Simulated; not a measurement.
A plane-wave DFT run (scalar-relativistic PAW potentials unless the input names others): input and command.

```yaml
crystal:
  lattice:
    - [3.8393645487, 0.0, 0.0]
    - [0.0, 3.8393645487, 0.0]
    - [0.0, 0.0, 4.7789541656]
  atoms:
    - { symbol: Ti, position: [0.5, 0.5, 0.5163978128] }
    - { symbol: Pb, position: [0.0, 0.0, 0.9575124278] }
    - { symbol: O, position: [0.5, 0.5, 0.1522907012] }
    - { symbol: O, position: [0.5, 0.0, 0.6274995291] }
    - { symbol: O, position: [0.0, 0.5, 0.6274995291] }
basis:
  ecutwfc: 420
kpoints:
  mp_grid: { grid: [8, 8, 6] }
hamiltonian:
  xc: pbe
  pseudopotentials: { kind: nc }
scf:
  occupations: { method: gaussian, width: 0.05 }
  max_iter: 100
output:
  forces: true
  eigenvalues: true
  stress: true
magnetization:
  spin_polarized: true
  spin_orbit: true
```

```bash
dft run input.yaml --threads 1 --pin off --max-ram 2560MiB --backend cpu --events-out ev --progress --plain --runs-dir out
```

What will the program do with this input?

The program refuses it, because of spin-orbit coupling on scalar files and without noncollinear: true (magnetization: not typed → {"spin_polarized": true, "spin_orbit": true}; hamiltonian.pseudopotentials: not typed → {"kind": "nc"}). Without those keys it is accepted.

Abridged log:
```
Error: 2 input errors — fix all and re-run
  1. inconsistent input (magnetization.spin_orbit, magnetization.noncollinear): true requires noncollinear: true — spin–orbit coupling acts on 2-spinor wavefunctions; set both flags
  2. inconsistent input (magnetization.spin_orbit, hamiltonian.pseudopotentials.kind): true requires a fully-relativistic hamiltonian.pseudopotentials.kind (nc_fr or paw_fr), or kind: all_electron without datasets and paw, which then solves Dirac's equation on LAPW. paw_fr resolves this project's PAW files (source: dft) by j as it reads them
```